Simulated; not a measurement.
Crystal: MgSe.

```xyz
4
Lattice="4.2215 0.0000 0.0000 -2.1107 3.6559 0.0000 0.0000 0.0000 6.8167" Properties=species:S:1:pos:R:3 pbc="T T T"
Se    0.0000    2.4373    2.5678
Se    2.1107    1.2186    5.9761
Mg    0.0000    2.4373    6.8052
Mg    2.1107    1.2186    3.3969
```

The cell comes from a database or a generator and needn't be the stable form of this composition.

Base run:

```yaml
Program: an electronic-structure code
Functional: HSE06
Potentials_or_basis: built-in PAW
Cutoff: 420 eV
Density_cutoff: 1680 eV
k_mesh: 6 × 6 × 4
Occupations: fermi-dirac, width 0.05 eV
Spin: no spin polarisation
```

Its results: band gap on the k mesh 3.64 eV, direct; largest force 0.010 eV/Å.

**Question.** The run is repeated on the same cell with these changes: functional from HSE06 to PBE0. What comes out?

**Answer.** Band gap on the k mesh 4.29 eV, direct; largest force 0.011 eV/Å.

Caveats: the PAW data sets come from PBE, with cores solved anew for the run's functional, which leaves a small shift of forces and pressure.

Not every run made on this cell is shown here.

Wall times with 4 atoms in the input: PBE0 band structure, 79 s; HSE06 band structure, 82 s. They ran on one NVIDIA H100 GPU, with 2 threads of AMD EPYC 7R13 (Zen 3). The times give a sense of scale, and aren't a controlled comparison. The hosts were shared, so the times are rough. The program was a development build.
